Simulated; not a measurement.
Crystal: PtS.

```
CELL_PARAMETERS angstrom
3.49446 0.00000 0.00000
0.00000 3.49446 0.00000
0.00000 0.00000 6.11629
ATOMIC_POSITIONS crystal
Pt 0.00000 0.50000 0.00000
Pt 0.50000 0.00000 0.50000
S 0.00000 0.00000 0.25000
S 0.00000 0.00000 0.75000
```

The cell comes from a database or a generator and needn't be the stable form of this composition.

Base run:

- Program: an electronic-structure code
- Functional: r2SCAN
- Potentials or basis: all-electron LAPW, scalar-relativistic
- Cutoff: 281 eV (chosen from the basis error)
- Basis error allowed: 0.002 eV/atom
- k mesh: 8 × 8 × 5
- Occupations: fermi-dirac, width 0.05 eV
- Spin: no spin polarisation

Its results: band gap on the k mesh 0.81 eV, direct; pressure 0.0 GPa.

Question: The run is repeated on the same cell with these changes: functional from r2SCAN to PBEsol. What comes out?

Answer: Band gap on the k mesh 0.45 eV, direct; pressure -3.0 GPa.

r2SCAN gives the wider gap, since meta-GGAs in the generalised Kohn-Sham scheme recover part of the derivative discontinuity.

Caveats: spin-orbit coupling is left out, which moves the levels of the heavy elements.

Wall times with 4 atoms in the input: PBEsol band structure, 41 s; r2SCAN band structure, 46 s. They ran on 2 threads of Arm Neoverse V2. This isn't a like-for-like benchmark. The hosts were shared, and the program was a development build.
